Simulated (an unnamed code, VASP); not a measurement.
TiNi: VASP beside the unnamed code

```xyz
2
Lattice="2.9680 0.0000 0.0000 0.0000 2.9680 0.0000 0.0000 0.0000 2.9680" Properties=species:S:1:pos:R:3 pbc="T T T"
Ni    0.0000    0.0000    0.0000
Ti    1.4840    1.4840    1.4840
```

Change from the starting cell: volume scaled by 0.98.

Alike in both runs: task single point; functional PBE; k mesh 9 × 9 × 9; occupations fermi-dirac, width 0.05 eV; collinear spin.

|  | VASP | unnamed code |
| --- | --- | --- |
| version | VASP 6.6.1 | unnamed code |
| potentials or method | VASP PAW PBE potentials, release 64 (Ni, Ti_sv), cutoff 520 eV | all-electron LAPW, scalar-relativistic |

```tsv
	VASP	unnamed code	unnamed code less VASP
gap on the k mesh at the Fermi level (eV)	none	none	-
pressure (GPa)	7.2	7.4	+0.20
net moment per atom (μB)	0.00	0.00	0.000
```

A gap of «none» marks a metal or a gap that the smearing closes. The unnamed code ran all-electron here, so the differences hold the error of VASP's frozen core and of both bases.

Caveats: the starting moments weren't kept (unnamed code).

How long it took:

- unnamed code: 20 s of wall time on 2 threads of an Arm Neoverse V1, started by `dft run input.yaml --threads 2 --pin off --max-ram 5120MiB --backend cpu --events-out ev --progress --plain --runs-dir out`.

Each time is that of a single run on a shared host, so it is rough. A time includes anything else that the run computed. The unnamed code was a development build.
